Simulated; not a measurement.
## Pb: the effect of functional

Crystal: Pb.

```
Pb
1.0
     3.52579    0.00000    0.00000
    -1.76290    3.05343    0.00000
     0.00000    0.00000    5.66356
Pb
2
Direct
  0.66667 0.33333 0.75000
  0.33333 0.66667 0.25000
```

This isn't the form of Pb at room conditions, which is fcc.

The cell isn't the ideal one: volume scaled by 1.04.

Alike in all runs:

```yaml
Program: an electronic-structure code
Task: single point
Potentials_or_basis: all-electron LAPW, scalar-relativistic
Cutoff: 156 eV (chosen from the basis error)
Basis_error_allowed: 0.001 eV/atom
k_mesh: 9 × 9 × 5
Occupations: fermi-dirac, width 0.05 eV
Spin: no spin polarisation
```

Task: One run gave: pressure -0.7 GPa. Which functional did it use?
A. PBEsol
B. LDA
C. r2SCAN

Result: A.

```csv
functional,pressure (GPa)
LDA,-2.2
PBEsol,-0.7
r2SCAN,0.9
```

Timing: 3 timed runs behind this (inputs of 2 atoms) needed 22 to 31 s of wall time each, on one thread of Intel Xeon at 2.5 GHz (Skylake/Cascade Lake). The hosts were shared, so the times are rough. The program was a development build.
